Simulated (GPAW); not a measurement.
# EuS (Fm-3m) in GPAW: further runs

One crystal, EuS, is run at these levels: PBE; tasks: single point.

Everything below comes from runs of GPAW 26.7.0. Logs are shortened: lines on timing, memory, paths and dates and some standing lists are left out, and cuts for length are marked. The log counts tension as positive stress, the text compression.

**What was measured.**

From “Crystal-field mediated electronic transitions of EuS up to 35 GPa”, 2022, pmc:8786971, for a powder of EuS at 300 K: band gap 1.72 eV (optical).

How close the calculation comes is told below.

### 1 The crystal as given

Symmetry: Fm-3m, No. 225, cubic system. Conventional cell: a = 5.957 Å, b = 5.957 Å, c = 5.957 Å, α = 90.00°, β = 90.00°, γ = 90.00°. Around Eu (site symmetry m-3m) lie 6 S at 2.98 Å. S (site symmetry m-3m) has 6 Eu at 2.98 Å as nearest neighbours.

### 2 Single point, PBE, collinear spin, ferromagnetic start

File run.py:

```python
from ase.dft.bandgap import bandgap
from ase.io import read, write
from ase.units import Bohr, GPa
from gpaw import GPAW, PW
from gpaw.elf import elf_from_dft_calculation

atoms = read('POSCAR')
atoms.set_initial_magnetic_moments([7.0, 0.0])

calc = GPAW(mode=PW(800),
            xc='PBE',
            kpts={'size': (8, 8, 8), 'gamma': True},
            occupations={'name': 'methfessel-paxton', 'order': 0, 'width': 0.022},
            nbands=25,
            convergence={'density': 1e-05, 'energy': 1e-05},
            maxiter=150,
            txt='gpaw.txt')
atoms.calc = calc
energy = atoms.get_potential_energy()
forces = atoms.get_forces()
stress = atoms.get_stress()
calc.write('gs.gpw')
write('result.traj', atoms)
print(f'Energy: {energy:.6f} eV')
print('Forces (eV/A):')
print(forces.round(4))
print('Stress (GPa):', (stress / GPa).round(3))
print('Moments:', calc.get_magnetic_moments().round(3))
print('Fermi level:', round(calc.get_fermi_level(), 4), 'eV')
print(f'Gap: {bandgap(calc)[0]:.4f} eV, direct: {bandgap(calc, direct=True)[0]:.4f} eV')

# fields on the real-space grid
write('density.cube', atoms, data=calc.get_pseudo_density() * Bohr**3)
write('potential.cube', atoms, data=calc.get_electrostatic_potential())
write('spin.cube', atoms, data=(calc.get_pseudo_density(spin=0) - calc.get_pseudo_density(spin=1)) * Bohr**3)
write('elf.cube', atoms, data=elf_from_dft_calculation(calc).data)
```

File POSCAR:

```
EuS
1.0
    0.0000000000      2.9785000000      2.9785000000
    2.9785000000      0.0000000000      2.9785000000
    2.9785000000      2.9785000000      0.0000000000
Eu S
1 1
Direct
    0.0000000000      0.0000000000      0.0000000000
    0.5000000000      0.5000000000      0.5000000000
```

Potentials or basis: GPAW PAW data sets (gpaw-data 1.2.1), pw.

The run is started by

```console
$ OMP_NUM_THREADS=1 python run.py
```

gpaw.txt:

```text
__  _  _
 | _ |_)|_||  |
 |__||  | ||/\| - 26.7.0

Input parameters:
  mode=PW(ecut=800.0),
  convergence={'density': 1e-05, 'energy': 1e-05},
  kpts=MonkhorstPack(size=(8, 8, 8), gamma=True),
  maxiter=150,
  nbands=25,
  occupations=Occupations(name='methfessel-paxton', order=0, width=0.022),
  xc=XC(name='PBE')

Diagonalizing LCAO Hamiltonian
Converting LCAO to pw mode

                S

       Eu

Atoms  # Å, Bohr magnetons
|   | symbol |        x |        y |        z |    initial magnetic moments |
|---|--------|----------|----------|----------|-----------------------------|
| 0 |     Eu | 0.000000 | 0.000000 | 0.000000 | ( 0.0000,  0.0000,  7.0000) |
| 1 |      S | 2.978500 | 2.978500 | 2.978500 | ( 0.0000,  0.0000,  0.0000) |

Unit cell  # Å
| periodic |        x |        y |        z |  lengths |    angles |
|----------|----------|----------|----------|----------|-----------|
|      yes | 0.000000 | 2.978500 | 2.978500 | 4.212235 | 60.000000 |
|      yes | 2.978500 | 0.000000 | 2.978500 | 4.212235 | 60.000000 |
|      yes | 2.978500 | 2.978500 | 0.000000 | 4.212235 | 60.000000 |

Number of symmetries: 48
Symmetry operations  # r_c * U_cc + t_c -> r_c
|    | kind |            matrix            |
|----|------|------------------------------|
|  0 |  σ   |  1, 0, 0,  1, 0,-1,  1,-1, 0 |
|  1 |  C2  |  1, 0, 0,  1,-1, 0,  1, 0,-1 |
|  2 |  E   |  1, 0, 0,  0, 1, 0,  0, 0, 1 |
|  3 |  σ   |  1, 0, 0,  0, 0, 1,  0, 1, 0 |
|  4 |  C4  |  1, 0,-1,  1, 0, 0,  1,-1, 0 |
|  5 |  S6  |  1, 0,-1,  1,-1, 0,  1, 0, 0 |
|  6 |  σ   |  1, 0,-1,  0, 1,-1,  0, 0,-1 |
|  7 |  C3  |  1, 0,-1,  0, 0,-1,  0, 1,-1 |
|  8 |  S6  |  1,-1, 0,  1, 0, 0,  1, 0,-1 |
|  9 |  C4  |  1,-1, 0,  1, 0,-1,  1, 0, 0 |
| 10 |  C3  |  1,-1, 0,  0,-1, 1,  0,-1, 0 |
| 11 |  σ   |  1,-1, 0,  0,-1, 0,  0,-1, 1 |
| 12 |  σ   |  0, 1, 0,  1, 0, 0,  0, 0, 1 |
| 13 |  C4  |  0, 1, 0,  0, 1,-1, -1, 1, 0 |
| 14 |  C3  |  0, 1, 0,  0, 0, 1,  1, 0, 0 |
| 15 |  S6  |  0, 1, 0, -1, 1, 0,  0, 1,-1 |
| 16 |  C2  |  0, 1,-1,  1, 0,-1,  0, 0,-1 |
| 17 |  σ   |  0, 1,-1,  0, 1, 0, -1, 1, 0 |
| 18 |  S4  |  0, 1,-1,  0, 0,-1,  1, 0,-1 |
| 19 |  C4  |  0, 1,-1, -1, 1, 0,  0, 1, 0 |
| 20 |  C3  |  0, 0, 1,  1, 0, 0,  0, 1, 0 |
| 21 |  σ   |  0, 0, 1,  0, 1, 0,  1, 0, 0 |
| 22 |  S6  |  0, 0, 1,  0,-1, 1, -1, 0, 1 |
| 23 |  C4  |  0, 0, 1, -1, 0, 1,  0,-1, 1 |
| 24 |  S4  |  0, 0,-1,  1, 0,-1,  0, 1,-1 |
| 25 |  C3  |  0, 0,-1,  0, 1,-1,  1, 0,-1 |
| 26 |  C2  |  0, 0,-1,  0,-1, 0, -1, 0, 0 |
| 27 |  S6  |  0, 0,-1, -1, 0, 0,  0,-1, 0 |
| 28 |  S4  |  0,-1, 1,  1,-1, 0,  0,-1, 0 |
| 29 |  C4  |  0,-1, 1,  0, 0, 1, -1, 0, 1 |
| 30 |  C2  |  0,-1, 1,  0,-1, 0,  1,-1, 0 |
| 31 |  σ   |  0,-1, 1, -1, 0, 1,  0, 0, 1 |
| 32 |  C3  |  0,-1, 0,  1,-1, 0,  0,-1, 1 |
| 33 |  S6  |  0,-1, 0,  0, 0,-1, -1, 0, 0 |
| 34 |  S4  |  0,-1, 0,  0,-1, 1,  1,-1, 0 |
| 35 |  C2  |  0,-1, 0, -1, 0, 0,  0, 0,-1 |
| 36 |  C2  | -1, 1, 0,  0, 1, 0,  0, 1,-1 |
| 37 |  S6  | -1, 1, 0,  0, 1,-1,  0, 1, 0 |
| 38 |  S4  | -1, 1, 0, -1, 0, 1, -1, 0, 0 |
| 39 |  C3  | -1, 1, 0, -1, 0, 0, -1, 0, 1 |
| 40 |  S6  | -1, 0, 1,  0, 0, 1,  0,-1, 1 |
| 41 |  C2  | -1, 0, 1,  0,-1, 1,  0, 0, 1 |
| 42 |  C3  | -1, 0, 1, -1, 1, 0, -1, 0, 0 |
| 43 |  S4  | -1, 0, 1, -1, 0, 0, -1, 1, 0 |
| 44 |  C2  | -1, 0, 0,  0, 0,-1,  0,-1, 0 |
| 45 |  i   | -1, 0, 0,  0,-1, 0,  0, 0,-1 |
| 46 |  σ   | -1, 0, 0, -1, 1, 0, -1, 0, 1 |
| 47 |  C2  | -1, 0, 0, -1, 0, 1, -1, 1, 0 |

BZ-sampling:
  Number of BZ points: 512
  Number of IBZ points: 29

  Monkhorst-Pack size: [8, 8, 8]
  Monkhorst-Pack shift: [0.0625, 0.0625, 0.0625]

K-points  # in reciprocal-cell coordinates
|     |                                coordinates |     weight |
|-----|--------------------------------------------|------------|
|   0 | (  0.00000000,   0.00000000,   0.00000000) | 0.00195312 |
|   1 | (  0.12500000,   0.12500000,   0.00000000) | 0.01171875 |
|   2 | (  0.12500000,   0.12500000,   0.12500000) | 0.01562500 |
|   3 | (  0.25000000,   0.12500000,   0.12500000) | 0.02343750 |
|   4 | (  0.25000000,   0.25000000,   0.00000000) | 0.01171875 |
|   5 | (  0.25000000,   0.25000000,   0.12500000) | 0.04687500 |
|   6 | (  0.25000000,   0.25000000,   0.25000000) | 0.01562500 |
|   7 | (  0.37500000,   0.25000000,  -0.37500000) | 0.04687500 |
|   8 | (  0.37500000,   0.25000000,   0.12500000) | 0.04687500 |
|   9 | (  0.37500000,   0.25000000,   0.25000000) | 0.04687500 |
| ... |                                            |            |
|  28 | (  0.50000000,   0.50000000,   0.50000000) | 0.00781250 |

Plane wave coefficients: 2733
Cutoff: 800.0 eV

Spin-components: 2 (collinear spins)
Bands:           25
Projectors:      13
Spin-degeneracy: 1
Datatype:        complex128

Parallelization:
  kpt:    1
  domain: 1
  band:   1

Density:
  Valence electrons: 23.0
  Components: 2
  Grid points: [28 28 28]
  Charge: 0.0  # |e|

Potential:
  Grid points: [28 28 28]

species:
  Eu:
    name:    Europium
    Z:       63.0
    valence: 17
    core:    46
    charge:  0.0  # [|e|]
    compensation charges:
      type: gauss
      rc: 0.35  # [Å]
      lmax: 2
    cutoffs:
      filter: 1.17  # [Å]
      core: 1.91  # [Å]
    projectors
    | kind |    occ | energy [eV] | rcut [Å] |
    |------|--------|-------------|----------|
    |   5s |  2.000 |     -44.666 |    1.164 |
    |   6s |  2.000 |      -3.623 |    1.164 |
    |   5p |  6.000 |     -23.775 |    1.164 |
    |   6p |  0.000 |      -1.197 |    1.164 |
    |   5d |  0.000 |      -1.557 |    1.164 |
    |   4f |  7.000 |      -2.712 |    1.164 |
    |    d |        |      25.654 |    1.164 |
    |    f |        |      24.500 |    1.164 |

    Using partial waves for Eu as LCAO basis

  S:
    name:    Sulfur
    Z:       16.0
    valence: 6
    core:    10
    charge:  0.0  # [|e|]
    compensation charges:
      type: gauss
      rc: 0.24  # [Å]
      lmax: 2
    cutoffs:
      filter: 1.77  # [Å]
      core: 1.66  # [Å]
    projectors
    | kind |    occ | energy [eV] | rcut [Å] |
    |------|--------|-------------|----------|
    |   3s |  2.000 |     -17.254 |    0.974 |
    |   3p |  4.000 |      -7.008 |    0.979 |
    |    s |        |       9.957 |    0.974 |
    |    p |        |      20.203 |    0.979 |
    |    d |        |       0.000 |    0.900 |

    Using partial waves for S as LCAO basis

Reference energy: -305938.431509  # eV

eigensolver:
  PPCG
  Converge bands: occupied
  niter=2

density mixing:
  MSR1-Mixer
  Pratt-step length: 0.05
  Maximum mixing coefficient: 0.75
  Old densities: 10
  SVD Regularization: 0.005
  Good broyden scale: 1.0
  Trust region scale: 1.0
  Backstep threshold: 4.0
  History deletion threshold: 6.0
  Fourier metric: weight=20.0, sigma=0.015

occupation numbers:
  Methfessel-Paxton:
    width: 0.0220  # eV
    order: 0

poisson solver:
  ecut: 6400.0  # eV

xc functional:
  name: PBE with 2 nearest neighbor stencil

convergence criteria:
- Maximum integral of absolute [dens]ity change: 1e-05 electrons / valence electron
- Maximum [total energy] change in last 3 cyles: 1e-05 eV / valence electron
- Maximum integral of absolute [eigenst]ate change: 4e-08 eV^2 / valence electron
maximum number of iterations: 150

SCF iterations
|iter     | |      energy | eigst |  dens |  magmom |
|---------|-|-------------|-------|-------|---------|
|iter:   1| |  -19.347114 | -0.47 |       |  +7.0100|
|iter:   2| |  -18.614185 | -1.64 | -0.86 |  +6.9735|
|iter:   3| |  -18.449783 | -2.36 | -1.16 |  +6.9646|
|iter:   4| |  -18.356822 | -1.88 | -1.30 |  +6.9654|
|iter:   5| |  -18.354947 | -3.65 | -1.41 |  +6.9610|
|iter:   6| |  -18.345212 | -2.85 | -1.51 |  +6.9554|
|iter:   7| |  -18.357694 | -2.94 | -1.88 |  +6.9766|
|iter:   8| |  -18.350572 | -3.65 | -1.91 |  +6.9953|
|iter:   9| |  -18.349026 | -3.90 | -2.27 |  +7.0028|
|iter:  10| |  -18.348981 | -5.35 | -2.84 |  +6.9982|
|iter:  11| |  -18.348960c| -5.57 | -3.06 |  +6.9900|
|iter:  12| |  -18.348959c| -6.51 | -3.75 |  +6.9886|
|iter:  13| |  -18.348959c| -7.67c| -4.25 |  +6.9884|
|iter:  14| |  -18.348959c| -7.69c| -4.72 |  +6.9883|
|iter:  15| |  -18.348959c| -8.52c| -5.25c|  +6.9883|

Converged in 15 steps
Energy contributions relative to reference atoms: (reference = -305938.431509)

Energy contributions:
  Kinetic:          15.607549
  Coulomb:         -14.968633
  Zero:              0.140818
  External:          0.000000
  Xc:              -19.128604
  Entropy:          -0.000180
  Spinorbit:         0.000000
  ----------------------------
  Free energy:     -18.349049
  Extrapolated:    -18.348959

dipole moment: (-33.017456, -33.017456, -33.017456)  # |e|*Ang

Total magnetic moment: (0.000000, 0.000000, 6.988281)

Local magnetic moments
|        x |        y |         z |
|----------|----------|-----------|
| 0.000000 | 0.000000 |  6.618224 |  # Eu   0
| 0.000000 | 0.000000 | -0.059099 |  # S    1

Fermi level: 8.005
Eigenvalues  # (at kpt = [0.000, 0.000, 0.000])
| band index |      eig [eV] | occ [0-1] |      eig [eV] | occ [0-1] |
|------------|---------------|-----------|---------------|-----------|
|          0 |       -33.396 |     1.000 |       -30.306 |     1.000 |
|        ... |               |           |               |           |
|          2 |       -12.116 |     1.000 |        -9.810 |     1.000 |
|          3 |       -12.116 |     1.000 |        -9.810 |     1.000 |
|          4 |        -5.429 |     1.000 |        -5.421 |     1.000 |
|          5 |         5.289 |     1.000 |         5.435 |     1.000 |
|          6 |         5.289 |     1.000 |         5.435 |     1.000 |
|          7 |         5.289 |     1.000 |         5.435 |     1.000 |
[... 8 lines left out ...]
|         16 |         9.150 |     0.000 |        12.559 |     0.000 |
|         17 |         9.150 |     0.000 |        12.559 |     0.000 |
|        ... |               |           |               |           |
|         24 |        20.568 |     0.000 |        21.310 |     0.000 |

No gap
No difference between direct/indirect transitions

Forces  # eV/Ang
|        x |       y |        z |
|----------|---------|----------|
|  0.00000 | 0.00000 | -0.00000 |  # Eu   0
| -0.00000 | 0.00000 | -0.00000 |  # S    1

Stress tensor  # eV/Ang^3
|        x |        y |        z |
|----------|----------|----------|
| 0.014908 | 0.000000 | 0.000000 |
| 0.000000 | 0.014908 | 0.000000 |
| 0.000000 | 0.000000 | 0.014908 |

# Writing to gs.gpw (mode='')
```

It took 2 min on 1 thread of Arm Neoverse V1, shared host; peak memory 0.28 GiB.

What came out:

| Quantity | Value |
| --- | --- |
| Free energy | -18.3490 eV |
| Pressure | -2.4 GPa |
| Band gap on the k mesh | none (metal or under the smearing width) |
| Net moment | 6.99 μB per cell |
| Site moments | Eu +6.62; S -0.06 μB |

Levels at points of the mesh, in eV from the Fermi level:
Spin up:
```
           k point  band 13  band 14  band 15  band 16  band 17  band 18
(0.00, 0.00, 0.00)     0.10     0.10     0.10     0.86     1.14     1.14
(0.50, 0.50, 0.00)    -0.25    -0.23    -0.04    -0.04     3.16     3.29
(0.50, 0.50, 0.50)    -0.24    -0.22    -0.19     2.98     3.29     3.73
```
Spin down:
```tsv
k point	band 6	band 7	band 8	band 9	band 10	band 11
(0.00, 0.00, 0.00)	-2.57	-2.57	-2.57	1.47	1.90	1.90
(0.50, 0.50, 0.00)	-3.71	-2.92	-2.92	-0.09	3.97	4.02
(0.50, 0.50, 0.50)	-5.09	-3.70	-3.70	2.89	4.08	4.08
```

Caveat: one-centre terms of the f shell are cut off; spin-orbit coupling is left out, which moves the levels of the heavy elements; a cell with one magnetic atom can't hold antiferromagnetic order, which such compounds often take; without U or exact exchange the f levels are misplaced, which can close gaps and shift moments and volumes. The state reached can hang on the start; a lower one may exist.

### 3 Single point, PBE, collinear spin, ferromagnetic start

File run.py:

```python
from ase.dft.bandgap import bandgap
from ase.io import read, write
from ase.units import GPa
from gpaw import GPAW, PW

atoms = read('EuS.xyz')
atoms.set_initial_magnetic_moments([7.0, 0.0])

calc = GPAW(mode=PW(800),
            xc='PBE',
            kpts={'size': (8, 8, 8), 'gamma': True},
            occupations={'name': 'methfessel-paxton', 'order': 0, 'width': 0.024},
            nbands=25,
            convergence={'density': 1e-05, 'energy': 1e-05},
            maxiter=150,
            txt='gpaw.txt')
atoms.calc = calc
energy = atoms.get_potential_energy()
forces = atoms.get_forces()
stress = atoms.get_stress()
calc.write('gs.gpw')
write('result.traj', atoms)
print(f'Energy: {energy:.6f} eV')
print('Forces (eV/A):')
print(forces.round(4))
print('Stress (GPa):', (stress / GPa).round(3))
print('Moments:', calc.get_magnetic_moments().round(3))
print('Fermi level:', round(calc.get_fermi_level(), 4), 'eV')
print(f'Gap: {bandgap(calc)[0]:.4f} eV, direct: {bandgap(calc, direct=True)[0]:.4f} eV')
```

File EuS.xyz:

```xyz
2
Lattice="0.0000000000 2.9785000000 2.9785000000 2.9785000000 0.0000000000 2.9785000000 2.9785000000 2.9785000000 0.0000000000" Properties=species:S:1:pos:R:3 pbc="T T T"
Eu     0.0000000000      0.0000000000      0.0000000000
S      2.9785000000      2.9785000000      2.9785000000
```

Potentials or basis: GPAW PAW data sets (gpaw-data 1.2.1), pw.

The run is started by

```console
$ OMP_NUM_THREADS=1 python run.py
```

It took 2 min on 1 thread of Arm Neoverse V1, shared host; peak memory 0.28 GiB.

It converged, with:

```yaml
Free_energy: -18.3491 eV
Pressure: -2.4 GPa
Band_gap_on_the_k_mesh: none (metal or under the smearing width)
Net_moment: 6.99 μB per cell
Site_moments: Eu +6.62; S -0.06 μB
```

Levels at points of the mesh, in eV from the Fermi level:
Spin up:
```csv
k point,band 11,band 12,band 13,band 14,band 15,band 16,band 17,band 18,band 19,band 20
"(0.00, 0.00, 0.00)",-0.19,-0.19,0.10,0.10,0.10,0.85,1.14,1.14,1.14,2.02
"(0.50, 0.50, 0.00)",-0.28,-0.25,-0.25,-0.23,-0.04,-0.04,3.16,3.29,4.59,4.76
"(0.50, 0.50, 0.50)",-0.32,-0.24,-0.24,-0.22,-0.19,2.98,3.29,3.73,3.73,6.63
```
Spin down:
```tsv
k point	band 6	band 7	band 8	band 9	band 10	band 11
(0.00, 0.00, 0.00)	-2.57	-2.57	-2.57	1.47	1.90	1.90
(0.50, 0.50, 0.00)	-3.71	-2.92	-2.92	-0.09	3.97	4.02
(0.50, 0.50, 0.50)	-5.09	-3.70	-3.70	2.89	4.08	4.08
```

Caveat: one-centre terms of the f shell are cut off; spin-orbit coupling is left out, which moves the levels of the heavy elements; a cell with one magnetic atom can't hold antiferromagnetic order, which such compounds often take; without U or exact exchange the f levels are misplaced, which can close gaps and shift moments and volumes. The state reached can hang on the start; a lower one may exist.

### 4 Comparison with measurements

Step 2. Against the measured gap of EuS, 1.72 eV (optical; 300 K; powder; “Crystal-field mediated electronic transitions of EuS up to 35 GPa”, 2022, pmc:8786971), the calculated 0.00 eV is off by -1.72 eV. So large a miss can be the level of theory's own, or it may mean another phase, state or a wrong row. Spin-orbit coupling on Eu is left out. The value is that of PBE on a finite k mesh, which can miss the band edges, without temperature or zero-point motion. Semilocal functionals fall short of measured gaps as a rule. The run's magnetic order (collinear spin, ferromagnetic start) needn't be the measured crystal's.

Step 3. Measured gap of EuS: 1.72 eV (optical; 300 K; powder; “Crystal-field mediated electronic transitions of EuS up to 35 GPa”, 2022, pmc:8786971). This calculation gives 0.00 eV (-1.72 eV). So large a miss can be the level of theory's own, or it may mean another phase, state or a wrong row. Spin-orbit coupling on Eu is left out. The value is that of PBE on a finite k mesh, which can miss the band edges, without temperature or zero-point motion. Semilocal functionals fall short of measured gaps as a rule. The run's magnetic order (collinear spin, ferromagnetic start) needn't be the measured crystal's.
